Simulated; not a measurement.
**What a change of settings does to a run on LaHg**

Structure from Materials Project entry mp-734 (possibly hypothetical), not relaxed further. The listed cell was then made from it by scaling, straining or moving an atom.

First run: DFT, PBE, all-electron PAW with datasets made for the crystal, scalar-relativistic.

Command: `dft run input.yaml --threads 1 --pin off --max-ram 2048MiB --backend cpu --events-out ev --progress --plain --runs-dir out` The run took 7 s on 1 thread of Arm Neoverse V2, on a shared host, peak memory 0.47 GiB.

```yaml
crystal:
  lattice:
    - [3.8318564439, 0.0, 0.0]
    - [0.0, 3.8318564439, 0.0]
    - [0.0, 0.0, 3.8318564439]
  atoms:
    - { symbol: La, position: [0.5, 0.5, 0.5] }
    - { symbol: Hg, position: [0.0, 0.0, 0.0] }
kpoints:
  mp_grid: { grid: [9, 9, 9] }
scf:
  occupations: { method: fermi_dirac, width: 0.05 }
hamiltonian:
  xc: pbe
  pseudopotentials: { kind: all_electron, datasets: crystal }
output:
  forces: true
  stress: true
  eigenvalues: true
  efg: { contact_densities: true }
```

Result: converged; pressure 3.91 GPa; 9 SCF iterations.

Spin–orbit coupling is left out, though it moves levels of the heavy atoms by tenths of an eV or more.

A second input differs as follows:

```diff
@@ -10,5 +10,7 @@
   mp_grid: { grid: [9, 9, 9] }
 scf:
-  occupations: { method: fermi_dirac, width: 0.05 }
+  occupations: { method: fermi_dirac, width: 0.3 }
+  n_extra_bands: 0
+  max_iter: 80
 hamiltonian:
   xc: pbe
```

Problem. What is wrong with it, and what does the program do?

Solution. The fault is too few bands. The run refused before any iteration. The log ends:
```
Error: inconsistent input (scf.n_extra_bands, scf.occupations.method): n_bands = 12 leaves no empty band above the 12 bands per channel that the deck's 23 electrons occupy, and the occupations search for the Fermi level (a smearing at a finite width, or tetrahedra): a level found among occupied bands alone can fill a metal as an insulator; raise scf.n_extra_bands until at least 13 bands are solved (omitted, it auto-derives to 24) (see scf.n_extra_bands in the input reference)
```
